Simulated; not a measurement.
Input, command and steps of a relaxation.

```yaml
crystal:
  lattice:
    - [13.4, 0.0, 0.0]
    - [0.0, 15.5, 0.0]
    - [0.0, 0.0, 2.9108649382]
  atoms:
    - { symbol: V, position: [0.5543071817, 0.566396527, 0.0] }
    - { symbol: V, position: [0.5543071817, 0.300810419, 0.0] }
    - { symbol: "N", position: [0.662921545, 0.566396527, 0.5] }
    - { symbol: V, position: [0.4456928183, 0.699189581, 0.5] }
    - { symbol: V, position: [0.4456928183, 0.433603473, 0.5] }
    - { symbol: "N", position: [0.337078455, 0.433603473, 0.0] }
    - { symbol: V, position: [0.662921545, 0.433603473, 0.5] }
    - { symbol: "N", position: [0.5543071817, 0.699189581, 0.0] }
    - { symbol: "N", position: [0.5543071817, 0.433603473, 0.0] }
    - { symbol: V, position: [0.337078455, 0.566396527, 0.0] }
    - { symbol: "N", position: [0.4456928183, 0.566396527, 0.5] }
    - { symbol: "N", position: [0.4456928183, 0.300810419, 0.5] }
basis:
  ecutwfc: 420
kpoints:
  mp_grid: { grid: [1, 1, 18] }
hamiltonian:
  xc: pbe
scf:
  occupations: { method: gaussian, width: 0.05 }
output:
  forces: true
  stress: true
  eigenvalues: true
  populations: true
  write_density: true
  write_potential: true
  elf: true
  volumetric_format: npy
relax:
  adjacent_minimum: "off"
  f_tol: 0.02
  max_steps: 45
  cell: { fix: [a, b, alpha, beta, gamma], stress_tol: 0.03 }
```

```bash
dft run input.yaml --threads 4 --pin off --max-ram 11264MiB --backend cpu --events-out ev --progress --plain --runs-dir out
```

Method: DFT PBE, scalar-relativistic, plane waves, PAW.

Of 14 frames 9 are shown, positions in Å and forces in eV/Å; the SCF threshold varies from step to step. Steps run on the plane waves of an earlier cell, with a Pulay correction in the pressure. The basis is chosen afresh for the last frame, the zero of the energies, and at times for earlier ones too; energy and pressure can step there, also at an unchanged geometry. Here that happened at step 12 (-2 meV/atom, 0.1 GPa); frames between the last choice of the basis and such a step carry an error that grows, as the cell changes, to that size.

```xyz
12
Lattice="13.4000 0.0000 0.0000 0.0000 15.5000 0.0000 0.0000 0.0000 2.9109" Properties=species:S:1:pos:R:3:forces:R:3 pbc="T T T" step=1 free_energy_over_end_meV_per_atom=381.13 pressure_GPa=-5.82
V     7.4277    8.7791    0.0000    2.1889    1.6527    0.0000
V     7.4277    4.6626    0.0000   -3.8338    2.2908    0.0000
N     8.8831    8.7791    1.4554   -1.8895   -3.1821    0.0000
V     5.9723   10.8374    1.4554    3.8338   -2.2908    0.0000
V     5.9723    6.7209    1.4554   -2.1889   -1.6527    0.0000
N     4.5169    6.7209    0.0000    1.8895    3.1821    0.0000
V     8.8831    6.7209    1.4554   -2.5136    2.4532    0.0000
N     7.4277   10.8374    0.0000   -4.2801   -0.7827    0.0000
N     7.4277    6.7209    0.0000    1.8566   -1.5032    0.0000
V     4.5169    8.7791    0.0000    2.5136   -2.4532    0.0000
N     5.9723    8.7791    1.4554   -1.8566    1.5032    0.0000
N     5.9723    4.6626    1.4554    4.2801    0.7827    0.0000
12
Lattice="13.4000 0.0000 0.0000 0.0000 15.5000 0.0000 0.0000 0.0000 2.9438" Properties=species:S:1:pos:R:3:forces:R:3 pbc="T T T" step=2 free_energy_over_end_meV_per_atom=105.30 pressure_GPa=-2.18
V     7.4481    8.7937    0.0000    1.1937    0.2705    0.0000
V     7.3858    4.7949    0.0000   -2.3849    0.6173    0.0000
N     8.7845    8.6276    1.4719   -0.5991   -1.5194    0.0000
V     6.0142   10.7051    1.4719    2.3849   -0.6173    0.0000
V     5.9519    6.7063    1.4719   -1.1937   -0.2705    0.0000
N     4.6155    6.8724    0.0000    0.5991    1.5194    0.0000
V     8.7128    6.7276    1.4719   -0.7214    1.8385    0.0000
N     7.2385   10.7927    0.0000   -2.1610   -0.1863    0.0000
N     7.3882    6.7412    0.0000    1.4771   -0.8848    0.0000
V     4.6872    8.7724    0.0000    0.7214   -1.8385    0.0000
N     6.0118    8.7588    1.4719   -1.4771    0.8848    0.0000
N     6.1615    4.7073    1.4719    2.1610    0.1863    0.0000
12
Lattice="13.4000 0.0000 0.0000 0.0000 15.5000 0.0000 0.0000 0.0000 3.0666" Properties=species:S:1:pos:R:3:forces:R:3 pbc="T T T" step=4 free_energy_over_end_meV_per_atom=30.14 pressure_GPa=-0.55
V     7.5130    8.7284    0.0000   -0.1357   -0.1336    0.0000
V     7.2278    4.9174    0.0000   -0.7862   -0.0570    0.0000
N     8.7750    8.6068    1.5333   -0.2541   -0.1774    0.0000
V     6.1722   10.5826    1.5333    0.7862    0.0570    0.0000
V     5.8870    6.7716    1.5333    0.1357    0.1336    0.0000
N     4.6250    6.8932    0.0000    0.2541    0.1774    0.0000
V     8.7102    6.8209    1.5333   -0.1998    0.5024    0.0000
N     7.1674   10.7285    0.0000   -0.6264    0.5399    0.0000
N     7.5591    6.7587    0.0000   -0.1740   -0.4468    0.0000
V     4.6898    8.6791    0.0000    0.1998   -0.5024    0.0000
N     5.8409    8.7413    1.5333    0.1740    0.4468    0.0000
N     6.2326    4.7715    1.5333    0.6264   -0.5399    0.0000
12
Lattice="13.4000 0.0000 0.0000 0.0000 15.5000 0.0000 0.0000 0.0000 3.0380" Properties=species:S:1:pos:R:3:forces:R:3 pbc="T T T" step=5 free_energy_over_end_meV_per_atom=15.50 pressure_GPa=-0.12
V     7.4856    8.7441    0.0000   -0.2281   -0.2696    0.0000
V     7.2009    4.8738    0.0000   -0.3651    0.1247    0.0000
N     8.7421    8.6109    1.5190    0.0880   -0.0482    0.0000
V     6.1991   10.6262    1.5190    0.3651   -0.1247    0.0000
V     5.9144    6.7559    1.5190    0.2281    0.2696    0.0000
N     4.6579    6.8891    0.0000   -0.0880    0.0482    0.0000
V     8.6736    6.8353    1.5190   -0.0200    0.1969    0.0000
N     7.1676   10.8082    0.0000   -0.2097    0.3146    0.0000
N     7.5138    6.7319    0.0000    0.1492   -0.1970    0.0000
V     4.7264    8.6647    0.0000    0.0200   -0.1969    0.0000
N     5.8861    8.7681    1.5190   -0.1492    0.1970    0.0000
N     6.2324    4.6918    1.5190    0.2097   -0.3146    0.0000
12
Lattice="13.4000 0.0000 0.0000 0.0000 15.5000 0.0000 0.0000 0.0000 3.0294" Properties=species:S:1:pos:R:3:forces:R:3 pbc="T T T" step=7 free_energy_over_end_meV_per_atom=5.16 pressure_GPa=0.18
V     7.4528    8.7111    0.0000   -0.1915    0.3063    0.0000
V     7.1193    4.8640    0.0000   -0.0312    0.1235    0.0000
N     8.7341    8.6116    1.5147    0.1060   -0.1527    0.0000
V     6.2807   10.6360    1.5147    0.0312   -0.1235    0.0000
V     5.9472    6.7889    1.5147    0.1915   -0.3063    0.0000
N     4.6659    6.8884    0.0000   -0.1060    0.1527    0.0000
V     8.6843    6.8541    1.5147    0.1207    0.1736    0.0000
N     7.1617   10.9542    0.0000    0.1060    0.0672    0.0000
N     7.5254    6.6967    0.0000    0.0463   -0.2073    0.0000
V     4.7157    8.6459    0.0000   -0.1207   -0.1736    0.0000
N     5.8746    8.8033    1.5147   -0.0463    0.2073    0.0000
N     6.2383    4.5458    1.5147   -0.1060   -0.0672    0.0000
12
Lattice="13.4000 0.0000 0.0000 0.0000 15.5000 0.0000 0.0000 0.0000 3.0396" Properties=species:S:1:pos:R:3:forces:R:3 pbc="T T T" step=8 free_energy_over_end_meV_per_atom=3.31 pressure_GPa=-0.07
V     7.4191    8.7308    0.0000    0.0915   -0.0495    0.0000
V     7.0878    4.8655    0.0000    0.0418   -0.2273    0.0000
N     8.7211    8.6156    1.5198    0.1012   -0.1152    0.0000
V     6.3122   10.6345    1.5198   -0.0418    0.2273    0.0000
V     5.9809    6.7692    1.5198   -0.0915    0.0495    0.0000
N     4.6789    6.8844    0.0000   -0.1012    0.1152    0.0000
V     8.7093    6.8704    1.5198   -0.1636    0.3464    0.0000
N     7.1843   10.9690    0.0000    0.0424   -0.1147    0.0000
N     7.5586    6.6755    0.0000    0.0044    0.0500    0.0000
V     4.6907    8.6296    0.0000    0.1636   -0.3464    0.0000
N     5.8414    8.8245    1.5198   -0.0044   -0.0500    0.0000
N     6.2157    4.5310    1.5198   -0.0424    0.1147    0.0000
12
Lattice="13.4000 0.0000 0.0000 0.0000 15.5000 0.0000 0.0000 0.0000 3.0388" Properties=species:S:1:pos:R:3:forces:R:3 pbc="T T T" step=10 free_energy_over_end_meV_per_atom=2.13 pressure_GPa=-0.01
V     7.4199    8.7397    0.0000   -0.0052   -0.0164    0.0000
V     7.0821    4.8574    0.0000   -0.0027   -0.0116    0.0000
N     8.7321    8.6250    1.5194    0.0038   -0.0015    0.0000
V     6.3179   10.6426    1.5194    0.0027    0.0116    0.0000
V     5.9801    6.7603    1.5194    0.0052    0.0164    0.0000
N     4.6679    6.8750    0.0000   -0.0038    0.0015    0.0000
V     8.6986    6.8915    1.5194   -0.0103    0.0036    0.0000
N     7.2062   10.9450    0.0000   -0.0010   -0.0030    0.0000
N     7.5568    6.6746    0.0000    0.0219   -0.0022    0.0000
V     4.7014    8.6085    0.0000    0.0103   -0.0036    0.0000
N     5.8432    8.8254    1.5194   -0.0219    0.0022    0.0000
N     6.1938    4.5550    1.5194    0.0010    0.0030    0.0000
12
Lattice="13.4000 0.0000 0.0000 0.0000 15.5000 0.0000 0.0000 0.0000 3.0409" Properties=species:S:1:pos:R:3:forces:R:3 pbc="T T T" step=11 free_energy_over_end_meV_per_atom=2.14 pressure_GPa=-0.03
V     7.4179    8.7382    0.0000    0.0029    0.0033    0.0000
V     7.0803    4.8556    0.0000   -0.0068    0.0090    0.0000
N     8.7308    8.6248    1.5205   -0.0033    0.0006    0.0000
V     6.3197   10.6444    1.5205    0.0068   -0.0090    0.0000
V     5.9821    6.7618    1.5205   -0.0029   -0.0033    0.0000
N     4.6692    6.8752    0.0000    0.0033   -0.0006    0.0000
V     8.6984    6.8922    1.5205   -0.0017   -0.0045    0.0000
N     7.2081   10.9436    0.0000   -0.0086   -0.0046    0.0000
N     7.5600    6.6724    0.0000    0.0013   -0.0076    0.0000
V     4.7016    8.6078    0.0000    0.0017    0.0045    0.0000
N     5.8400    8.8276    1.5205   -0.0013    0.0076    0.0000
N     6.1919    4.5564    1.5205    0.0086    0.0046    0.0000
12
Lattice="13.4000 0.0000 0.0000 0.0000 15.5000 0.0000 0.0000 0.0000 3.0490" Properties=species:S:1:pos:R:3:forces:R:3 pbc="T T T" step=14 free_energy_over_end_meV_per_atom=0.00 pressure_GPa=0.00
V     7.4190    8.7365    0.0000    0.0043    0.0056    0.0000
V     7.0765    4.8587    0.0000   -0.0135   -0.0141    0.0000
N     8.7291    8.6230    1.5245   -0.0028   -0.0064    0.0000
V     6.3235   10.6413    1.5245    0.0135    0.0141    0.0000
V     5.9810    6.7635    1.5245   -0.0043   -0.0056    0.0000
N     4.6709    6.8770    0.0000    0.0028    0.0064    0.0000
V     8.6956    6.8907    1.5245   -0.0178    0.0021    0.0000
N     7.2086   10.9372    0.0000   -0.0106    0.0022    0.0000
N     7.5603    6.6716    0.0000    0.0144    0.0147    0.0000
V     4.7044    8.6093    0.0000    0.0178   -0.0021    0.0000
N     5.8397    8.8284    1.5245   -0.0144   -0.0147    0.0000
N     6.1914    4.5628    1.5245    0.0106   -0.0022    0.0000
```

Time: 2.3 min on 4 threads of Intel(R) Xeon(R) Platinum 8488C (Sapphire Rapids), on a shared host, peak memory 1.6 GiB.